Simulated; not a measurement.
## LiSiB6: Coordination and B-10 quadrupole coupling

Cell: a computed structure from the Materials Project (it need not be an observed phase), taken as it stands.

Space group Cmce (No. 64); a = 6.1007, b = 10.9753, c = 8.4136 Å.

```csv
site,Wyckoff,site symmetry,x,y,z
Li,8f,m..,0.0000,0.1745,0.6599
Si,8f,m..,0.0000,0.8344,0.6203
B9,16g,1,0.7346,0.9206,0.5316
B11,8f,m..,0.0000,0.6521,0.5561
B12,8f,m..,0.0000,0.3994,0.6507
B13,16g,1,0.6592,0.0394,0.6656
```

One atom of each set is listed; the run and its k-mesh use a cell of 32 atoms with edges of 6.28, 6.28, 8.41 Å.

Computed with an electronic-structure code: DFT, r2SCAN, plane waves and PAW, scalar-relativistic, 500 eV cutoff, Γ-centred 6×6×4 k-points, Fermi–Dirac smearing 0.05 eV.

Q(B-10) = 84.59 mb.

Question: Rank these B sites by |C_Q|, smallest first.
A. B11: 5 B at 1.80–1.83 Å, 1 Si at 2.07 Å; also 4 Li at 2.40–3.18 Å
B. B12: 5 B at 1.76–1.83 Å, 1 Si at 2.05 Å; also 1 Li at 2.47 Å
C. B9: 5 B at 1.76–1.82 Å, 1 Si at 2.02 Å; also 2 Li at 2.51–3.24 Å
D. B13: 6 B at 1.78–1.94 Å; also 2 Li at 2.30–2.55 Å

Answer: B (1.15 MHz, η = 0.86), A (1.66 MHz, η = 0.15), C (1.88 MHz, η = 0.52), D (2.11 MHz, η = 0.24).

At B9 V_zz points along its one bond to Si (within 6°). Like point charges on the first shell alone (each adding as 1/d³) would give another order (B9 < B11 < B12 < B13): the kind of neighbour, the covalent part of each bond and the atoms beyond the first shell count as well.

The run behind this (32 atoms in its input) took 3.1 min (wall time) on one thread of Arm Neoverse V2. Command: `dft run input.yaml --threads 1 --pin off --max-ram 2560MiB --backend cpu --events-out ev --progress --plain --runs-dir out`. The host was shared with other jobs. The program was a development build.
